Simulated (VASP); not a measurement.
Set up this calculation in VASP 6.6.1, as an ASE script.

```yaml
Task: band structure
Functional: revPBE
Dispersion: D3
Potentials_or_basis: VASP PAW PBE potentials, release 64 (Bi_d, Sm_3), 4f in core
Cutoff: 520 eV
k_mesh: 6 × 6 × 8
Occupations: gaussian, width 0.1 eV
Spin: collinear spin, random start
Starting_moments: "[0.0, -1.26] μB"
Hubbard_terms: Sm f U = 5 eV
Further_INCAR_settings: ALGO = Normal; EDIFF = 1.00e-07; NBANDS = 24; ISYM = 0
```

Crystal: SmBi.

```
CELL_PARAMETERS angstrom
4.19576 0.00000 0.00000
0.00000 4.19576 0.00000
0.00000 0.00000 3.45813
ATOMIC_POSITIONS crystal
Bi 0.50000 0.50000 0.50000
Sm 0.00000 0.00000 0.00000
```

Measurements of this composition are mostly on another form, of space group No. 225.

The input as run:

run.py

```python
from ase import Atoms
from ase.calculators.vasp import Vasp
from ase.dft.bandgap import bandgap

atoms = Atoms(
    ['Bi', 'Sm'],
    cell=[[4.195763, 0.0, 0.0], [0.0, 4.195763, 0.0], [0.0, 0.0, 3.458127]],
    scaled_positions=[[0.5, 0.5, 0.5], [0.0, 0.0, 0.0]],
    pbc=True,
)
atoms.set_initial_magnetic_moments([0.0, -1.26])
calc = Vasp(
    directory='calc',
    xc='revpbe',
    pp='PBE',
    setups='recommended',
    prec='Accurate',
    encut=520,
    ediff=1e-07,
    ismear=0,
    sigma=0.1,
    lreal=False,
    lasph=True,
    nelm=150,
    algo='Normal',
    isif=2,
    lwave=False,
    lcharg=True,
    ispin=2,
    lorbit=11,
    lmaxmix=6,
    ldautype=2,
    ldauprint=1,
    ivdw=11,
    ldau_luj={'Sm': {'L': 3, 'U': 5, 'J': 0}},
    kpts=[6, 6, 8],
    gamma=True,
    nbands=24,
)
atoms.calc = calc

print('energy (eV):', atoms.get_potential_energy())
print('free energy (eV):', atoms.get_potential_energy(force_consistent=True))
efermi = calc.get_fermi_level()
print('Fermi level (eV):', efermi)
path = atoms.cell.bandpath(npoints=60, eps=1e-4)
print('path:', path.path)
calc.set(kpts=path.kpts, reciprocal=True, icharg=11, isym=0, lcharg=False)
calc.calculate(atoms)
print('gap on the path (eV):', bandgap(calc, efermi=efermi)[0])
print('direct gap on the path (eV):', bandgap(calc, efermi=efermi, direct=True)[0])
```

Potentials or basis: VASP PAW PBE potentials, release 64 (Bi_d, Sm_3), 4f in core.

Run with:

```bash
$ python run.py
```

It gave:

- Band gap along the path: none (metal or under the smearing width)
- Net moment: -0.03 μB per cell
- Dispersion energy per atom: -0.577 eV

Caveat: the log is that of the step along the path at fixed density, whose energy, stress, charges and moments have no meaning; the magnetic or orbital state may not be the lowest; U is put on an f shell that these potentials keep in the core, so it has next to no effect; spin-orbit coupling is left out, which moves the levels of the heavy elements; the 4f electrons are frozen in the core as for a trivalent ion, so they carry no moment and show no levels.

It took 84 s on 1 thread of Intel(R) Xeon(R) 6975P-C (Granite Rapids), with other jobs on the host, peak memory 0.28 GiB.
